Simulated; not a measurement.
**TaS2, one cell by several methods**

```
Ta S
1.0
     3.31400    0.00000    0.00000
    -1.65700    2.87001    0.00000
     0.00000    0.00000   12.21797
Ta S
2 4
Direct
  0.00000 0.00000 0.25000
  0.00000 0.00000 0.75000
  0.33333 0.66667 0.12120
  0.66667 0.33333 0.62120
  0.33333 0.66667 0.37880
  0.66667 0.33333 0.87880
```

Atoms are numbered in the order listed.

The cell is COD entry 9007815, as deposited and not checked against the literature; nothing was relaxed. The listed cell was then made from it by scaling, straining or moving an atom.

Spin–orbit coupling is left out, though it moves levels of the heavy atoms by tenths of an eV or more.

All numbers are computed: DFT, PBEsol, PAW with the program's default frozen-core files, scalar-relativistic; DFT, PBEsol, all-electron PAW with datasets made for the crystal, scalar-relativistic; DFT, PBEsol, all-electron LAPW, scalar-relativistic.

For PAW: a Γ-centred 7×7×2 k mesh, Fermi–Dirac smearing of 0.01 eV, cutoff 420 eV, no spin polarisation; the PAW files were made with PBE, and the program remakes their frozen cores for this functional; the mesh is coarse along some axis. The crystal-made all-electron datasets (AE datasets) take a cutoff of 400 eV at this cell. LAPW targets a basis error of 0.5 meV/atom. The runs share mesh, smearing and spin set-up. Plane-wave (PAW) pressures include the program's estimate of the Pulay term.

Stress and pressure are positive in compression.

| quantity | PAW | AE datasets | LAPW |
| --- | --- | --- | --- |
| pressure (GPa) | -2.83 | -2.79 | -2.79 |
| stress xx (GPa) | -2.60 | -2.56 | -2.56 |
| stress zz (GPa) | -3.28 | -3.27 | -3.27 |
| force on S3, z (eV/Å) | 0.396 | 0.395 | 0.395 |

Run times: 3 timed runs behind this (inputs of 6 atoms) needed 2.1 to 28 s of wall time each, on 2 threads of Intel Xeon 6975P-C (Granite Rapids). Launch command: `dft run input.yaml --threads 2 --pin off --max-ram 8192MiB --backend cpu --events-out ev --progress --plain --runs-dir out`. The hosts were shared, so the times are rough. The program was a development build.
